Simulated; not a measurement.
The system is NiBi.

```
Bi Ni
1.0
     4.11794    0.00000    0.00000
    -2.05897    3.56624    0.00000
     0.00000    0.00000    5.24381
Bi Ni
2 2
Direct
  0.66667 0.33333 0.75000
  0.33333 0.66667 0.25000
  0.00000 0.00000 0.00000
  0.00000 0.00000 0.50000
```

The cell comes from a database or a generator and needn't be the stable form of this composition.

Base run:

```yaml
Program: an electronic-structure code
Functional: LDA
Potentials_or_basis: all-electron LAPW, scalar-relativistic
Cutoff: 254 eV (chosen from the basis error)
Basis_error_allowed: 0.002 eV/atom
k_mesh: 8 × 8 × 5
Occupations: fermi-dirac, width 0.05 eV
Spin: collinear spin, ferromagnetic start
Starting_moments: "[0.0, 0.0, 1.0, 1.0] μB"
```

Its results: pressure -5.3 GPa; net moment 0.00 μB per cell.

Q: The run is repeated on the same cell with these changes: functional from LDA to PBEsol. What comes out?

A: Pressure -2.1 GPa; net moment 0.00 μB per cell.

PBEsol binds less tightly than LDA, so the same cell stands under more pressure.

Caveats: the starting moments weren't kept.

Wall-clock times with 4 atoms in the input: LDA band structure, 34 s; PBEsol band structure, 34 s. They ran on 4 threads of Arm Neoverse V2. This isn't a like-for-like benchmark. The hosts were shared with other jobs. The program was a development build.
